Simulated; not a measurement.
**How much do the gradients of LiH₄SNO₄ depend on the method?**

Cell: a Materials Project structure (computed, not necessarily an observed phase).

Space group Pna2_1 (No. 33); a = 8.8874, b = 9.3087, c = 5.3072 Å.

```
site  Wyckoff  site symmetry       x       y       z
  Li       4a              1  0.8210  0.4133  0.2622
  H5       4a              1  0.5962  0.3481  0.7128
  H6       4a              1  0.9794  0.2302  0.9308
 H10       4a              1  0.0936  0.8391  0.1629
 H13       4a              1  0.4876  0.8112  0.1528
   S       4a              1  0.7058  0.0843  0.2612
   N       4a              1  0.5007  0.7137  0.2418
 O29       4a              1  0.2241  0.7831  0.6609
 O30       4a              1  0.0396  0.4021  0.2574
 O31       4a              1  0.7571  0.0596  0.5273
 O32       4a              1  0.7473  0.4581  0.6040
```

One atom of each set is listed.

First run. Method: Kohn–Sham DFT, PBE, plane waves and PAW, scalar-relativistic, 420 eV cutoff, Γ-centred 3×3×5 k-points, Fermi–Dirac smearing 0.02 eV.

| site | V_zz (10²¹ V/m²) | η |
| --- | --- | --- |
| Li | 0.055 | 0.56 |
| H5 | 2.43 | 0.03 |
| H6 | 3.07 | 0.04 |
| H10 | 2.41 | 0.02 |
| H13 | 3.12 | 0.00 |
| S | -0.64 | 0.62 |
| N | -0.88 | 0.93 |
| O29 | 13.48 | 0.03 |
| O30 | 13.37 | 0.05 |
| O31 | 13.64 | 0.09 |
| O32 | 13.65 | 0.14 |

Second run. The same atoms and settings, except that the functional is r2SCAN and the cutoff is 500 eV.

Q: What does the second run give?

A: 

| site | V_zz | η | change of V_zz |
| --- | --- | --- | --- |
| Li | 0.054 | 0.51 | 0.00 |
| H5 | 2.35 | 0.03 | -0.08 |
| H6 | 3.00 | 0.04 | -0.07 |
| H10 | 2.33 | 0.02 | -0.08 |
| H13 | 3.05 | 0.01 | -0.07 |
| S | -0.67 | 0.65 | -0.03 |
| N | -0.90 | 0.93 | -0.02 |
| O29 | 13.90 | 0.03 | +0.42 |
| O30 | 13.81 | 0.04 | +0.44 |
| O31 | 14.10 | 0.08 | +0.46 |
| O32 | 14.12 | 0.12 | +0.47 |

The largest change of V_zz is on O32, from 13.65 to 14.12. In per cent, |V_zz| changes by -3 to -2 on H, +5 on S, +1 on N, +3 on O (all sites that start above 0.5).

With these PAW files V_zz is typically within 2 to 3 % of all-electron values, but misses above 10 % occur on Li. The lattice is static: at room temperature ammonium may turn and average the couplings of its hydrogen.
For the first run: The largest force is 0.3 eV/Å, so the atoms aren't at the calculated equilibrium and relaxing them would move these values.
For the second run: The largest force is 0.5 eV/Å, so the atoms aren't at the calculated equilibrium and relaxing them would move these values.

Run times: of two timed runs behind this (inputs of 44 atoms), the shorter took 2.1 min of wall time and the longer 3.7 min, on one thread of Arm Neoverse V2. Launch command: `dft run input.yaml --threads 1 --pin off --max-ram 2560MiB --backend cpu --events-out ev --progress --plain --runs-dir out`. The hosts were shared, and the program was a development build.
